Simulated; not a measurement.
Predict the output of the script below (unnamed code's Python interface).

The script reads `cscu4s3.yaml`:
```yaml
crystal:
  lattice:
    - [3.969382, 0.0, 0.0]
    - [0.0, 3.969382, 0.0]
    - [0.0, 0.0, 9.689387]
  atoms:
    - { symbol: Cs, position: [0.0, 0.0, 0.5] }
    - { symbol: Cu, position: [0.5, 0.0, 0.149303] }
    - { symbol: Cu, position: [0.5, 0.0, 0.850697] }
    - { symbol: Cu, position: [0.0, 0.5, 0.850697] }
    - { symbol: Cu, position: [0.0, 0.5, 0.149303] }
    - { symbol: S, position: [0.5, 0.5, 0.728953] }
    - { symbol: S, position: [0.5, 0.5, 0.271047] }
    - { symbol: S, position: [0.0, 0.0, 0.0] }
  symmetry: { detect: false }
kpoints:
  mp_grid: { grid: [6, 6, 3] }
hamiltonian:
  xc: pbesol
scf:
  occupations: { method: gaussian, width: 0.15 }
basis:
  ecutwfc: "38 Ry"
output:
  stress: true
  eigenvalues: true
relax:
  f_tol: 0.02
  cell: {}
```

The script, `cscu4s3.py`:
```python
"""Turn an input file for CsCu4S3 into a chain of calls."""

import dft

calculation = dft.Calculation.from_yaml("cscu4s3.yaml")
print(calculation.to_python())
```

`python cscu4s3.py` gives:
```text
(
    az.Lattice.of(((3.969382, 0.0, 0.0), (0.0, 3.969382, 0.0), (0.0, 0.0, 9.689387)))
    .atom("Cs", (0.0, 0.0, 0.5))
    .atom("Cu", (0.5, 0.0, 0.149303))
    .atom("Cu", (0.5, 0.0, 0.850697))
    .atom("Cu", (0.0, 0.5, 0.850697))
    .atom("Cu", (0.0, 0.5, 0.149303))
    .atom("S", (0.5, 0.5, 0.728953))
    .atom("S", (0.5, 0.5, 0.271047))
    .atom("S", (0.0, 0.0, 0.0))
    .symmetry(detect=False)
    .calculation()
    .basis(cutoff=517.016338673772)
    .kpoints(6, 6, 3)
    .functional("pbesol")
    .occupations(method="gaussian", width=0.15)
    .relax(force_tolerance=0.02, cell=True)
    .stress()
    .band_table(publish=True)
)
```

The input is only written out: it wasn't run, and its settings aren't tested. The structure comes from a database and needn't be a stable phase.

The run behind this (8 atoms in its input) took 0.3 s on one thread of Arm Neoverse V2. The host was shared with other jobs. The program was a development build.
